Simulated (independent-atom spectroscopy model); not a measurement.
Calculated for a thin film: kinematic factor at the mean atomic weight, Rutherford cross section in the laboratory frame with L'Ecuyer screening, area = atoms × cross section. Energy loss, isotope splitting and nuclear resonances are left out, resolution is ideal, and atoms about as light as the ion give no peak. Conditions: 1.5 MeV ⁴He ions, scattering angle 150°.

Question: Which composition gives this spectrum?

```
energy (keV)  relative intensity
        1303                20.6
        1380               100.0
```

In this model the signal per atom, relative to the largest, is 0.411 for the peak at 1303, 1.00 for the peak at 1380.

A. Hf₂Pd
B. HfPd₂
C. HfPd₃
D. HfPd₅

Answer: A. Assignments: 1303 Pd, 1380 Hf. Intensity over signal per atom gives Pd 20.6/0.411 ≈ 50, Hf 100.0/1.00 ≈ 100, in the ratio 1 : 2.
